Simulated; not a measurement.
MgO2 (R-3m), comparing deformations

All numbers below come from DFT PBEsol, scalar-relativistic, plane waves, PAW. Settings: plane waves to 420 eV, k-mesh 12×12×12 (Γ-centred), Gaussian smearing 0.05 eV. No spin polarisation. Energies are free energies at this smearing, counted from the undisturbed cell; pressure is positive in compression.

Reference structure (relaxed at this level; it needn't be the usual structure):

```
Mg O
1.0
     1.58382    0.91442    3.45737
    -1.58382    0.91442    3.45737
     0.00000   -1.82884    3.45737
Mg O
1 2
Cartesian
  0.0000 0.0000 0.0000
  0.0000 0.0000 4.4511
  0.0000 0.0000 5.9210
```

The cell is strained by ε times a Voigt pattern (xx, yy, zz, yz, xz, xy; engineering shear) with fractional coordinates fixed. τ = (1/V0) dE/dε comes from the stress tensor. Of each scan, only the three points used here are listed.

```csv
pattern,ε,τ (GPa)
"(1, 1, 0, 0, 0, 0)",-0.0050,-3.07
"(1, 1, 0, 0, 0, 0)",0.0000,0.03
"(1, 1, 0, 0, 0, 0)",0.0050,3.01
"(0, 0, 0, 1, 0, 0)",-0.0250,-1.84
"(0, 0, 0, 1, 0, 0)",0.0000,0.00
"(0, 0, 0, 1, 0, 0)",0.0250,1.80
```

Problem. Which constants do the scans give, and which deformation costs least for the same size of strain tensor?

Solution. The slope dτ/dε at zero (parabola through three points) is pᵀCp: (1, 1, 0, 0, 0, 0) gives C11 + C22 + 2 C12 = 608 GPa; (0, 0, 0, 1, 0, 0) gives C44 = 73 GPa. The size of the strain tensor, ε:ε, is ε² times 2.0, 0.5. Per unit of it the stiffnesses are 304, 146 GPa, so (0, 0, 0, 1, 0, 0) is the softest of these: at ε:ε = (1 %)² the quadratic term costs 0.46 meV/atom against 0.95 for the stiffest. These are clamped-ion values.

Forces appear on the atoms along this scan, and letting them relax would lower the energy and soften the response.

Cost: 19 runs of about 1.5 core-minutes in all, on Intel Xeon Platinum 8488C (Sapphire Rapids) (shared hosts).